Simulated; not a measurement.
A plane-wave DFT run (scalar-relativistic PAW potentials unless the input names others): input and command.

```yaml
crystal:
  lattice:
    - [4.373428484, 0.0, 0.0]
    - [-2.186714242, 3.7875001688, 0.0]
    - [0.0, 0.0, 9.5889450468]
  atoms:
    - { symbol: Ba, position: [0.0, 0.0, 0.0] }
    - { symbol: Ba, position: [0.0, 0.0, 0.5] }
    - { symbol: Ag, position: [0.3333333333, 0.6666666667, 0.75] }
    - { symbol: Ag, position: [0.6666666667, 0.3333333333, 0.25] }
    - { symbol: P, position: [0.3333333333, 0.6666666667, 0.25] }
    - { symbol: P, position: [0.6666666667, 0.3333333333, 0.75] }
basis:
  ecutwfc: 420
kpoints:
  mp_grid: { grid: [15, 15, 5], shift: [0.5, 0.5, 0.5] }
hamiltonian:
  xc: pbe
scf:
  occupations: { method: gaussian, width: 0.03 }
output:
  forces: true
  eigenvalues: true
  stress: true
```

```bash
dft run input.yaml --threads 1 --pin off --max-ram 2560MiB --backend cpu --events-out ev --progress --plain --runs-dir out
```

Abridged log:
```
Warning: crystal.symmetry: narrowed to the stabiliser of the k-point mesh — unitary ops 24 → 8; excluded 16 operations that carry a point of the 15×15×5 mesh (shift [0.5, 0.5, 0.5]) off the mesh (the run samples exactly the mesh kpoints.mp_grid names, as under crystal.symmetry.detect: false, and its converged state has the mesh's symmetry, not the crystal's; ε∞, the Born charges and the force constants of a linear response (`dielectric:` by the response, `phonons.method: dfpt`) are averaged over those of the crystal's operations that the state keeps within a tolerance, where `mesh_tensors`, `u ...
Basis set: ecut = 420 eV, 3147 PW (Γ), exchange–correlation on 60×60×144 points (8 copies of the dense FFT grid, shifted against one another)
Bands: 41, of which v1, the nominal top of the filled ones, is band 34 counted from 1 (33 counted from 0)
Symmetry: 8 space group operations
k-points: 192 of 1125
SCF iter   1: F=—  HF=-28595.980925 eV  |F-HF|=—  |Δ(HF+E_count)|=         —  Δρ=1.60e-3  dr2=7.53e-3  ethr=1.77e-3  ⟨swp⟩=10.4  Hψ=40739  notcnv=0  defer=34
SCF iter   2: F=—  HF=-28595.980962 eV  |F-HF|=—  |Δ(HF+E_count)|=   3.76e-5  Δρ=1.06e-3  dr2=2.63e-3  ethr=1.11e-5  ⟨swp⟩=2.3  Hψ=16856  notcnv=0  defer=382
SCF iter   3: F=—  HF=-28595.981181 eV  |F-HF|=—  |Δ(HF+E_count)|=   2.19e-4  Δρ=5.40e-4  dr2=9.89e-4  ethr=3.87e-6  ⟨swp⟩=2.0  Hψ=11055  notcnv=0  defer=212
automatic band count: iteration 3 solves 40 bands in place of 41: the levels show a gap, and the empty bands left out lie too high to hold charge; the band table lists the bands solved (type scf.n_extra_bands for more)
SCF iter   4: F=—  HF=-28595.981309 eV  |F-HF|=—  |Δ(HF+E_count)|=   1.28e-4  Δρ=1.79e-4  dr2=8.78e-5  ethr=1.45e-6  ⟨swp⟩=2.0  Hψ=12523  notcnv=0  defer=212
SCF iter   5: F=—  HF=-28595.981314 eV  |F-HF|=—  |Δ(HF+E_count)|=   4.96e-6  Δρ=4.98e-5  dr2=6.90e-6  ethr=1.29e-7  ⟨swp⟩=2.2  Hψ=12851  notcnv=0  defer=212
SCF iter   6: F=—  HF=-28595.981313 eV  |F-HF|=—  |Δ(HF+E_count)|=   8.67e-7  Δρ=1.81e-5  dr2=4.20e-7  ethr=1.02e-8  ⟨swp⟩=2.3  Hψ=12763  notcnv=0  defer=212
SCF iter   7: F=-28595.981313 eV  HF=-28595.981313 eV  |F-HF|=5.22e-9  |Δ(HF+E_count)|=   3.45e-7  Δρ=2.88e-6  dr2=2.02e-8  ethr=1.47e-10  ⟨swp⟩=10.8  Hψ=40811  notcnv=0
SCF 1 converged in 7 iterations: F = -28595.981313 eV  dr2 = 2.02e-8
SCF converged after 7 iterations
Free energy (F): -28595.981313 eV
Harris-Foulkes:  -28595.981313 eV  (|F-HF|=5.22e-9)
Internal energy: -28595.980970 eV  (E = F + TS)
E sigma→0 (E₀):  -28595.981142 eV
Entropy (-TS):   -0.000343 eV (-0.057 meV/atom)
Fermi energy:    10.438109 eV
--- Forces (eV/Å), atoms counted from 1 ---
  atom   1  Ba     0.00000000     0.00000000     0.00000000
  atom   2  Ba     0.00000000     0.00000000     0.00000000
  atom   3  Ag    -0.00117687     0.00067947     0.00000000
  atom   4  Ag     0.00117687    -0.00067947     0.00000000
  atom   5  P     -0.00218808     0.00126329     0.00000000
  atom   6  P      0.00218808    -0.00126329     0.00000000
--- Stress (GPa, compression-positive) ---
        2.883520       0.005854       0.000000
        0.005854       2.890280       0.000000
        0.000000       0.000000      -3.162136
  P = ⅓ Tr σ = 0.8706 GPa (8.706 kbar)
```

Apart from outputs and empty bands, the input differs from a reference run on usual settings in kpoints.mp_grid.grid: [12, 12, 4] → [15, 15, 5]; kpoints.mp_grid.shift: not typed → [0.5, 0.5, 0.5]. The reference, at the same geometry (not necessarily relaxed), gave pressure 0.86 GPa, largest force 0.000 eV/Å, no gap on the mesh. This run converged in 7 SCF iterations (reference: 7) with an energy at zero smearing 0.01 meV/atom above the reference's, pressure 0.87 GPa, largest force 0.003 eV/Å, no gap on the mesh.

The run took 66 s on 1 thread of Arm Neoverse V2, on a shared host, peak memory 0.99 GiB.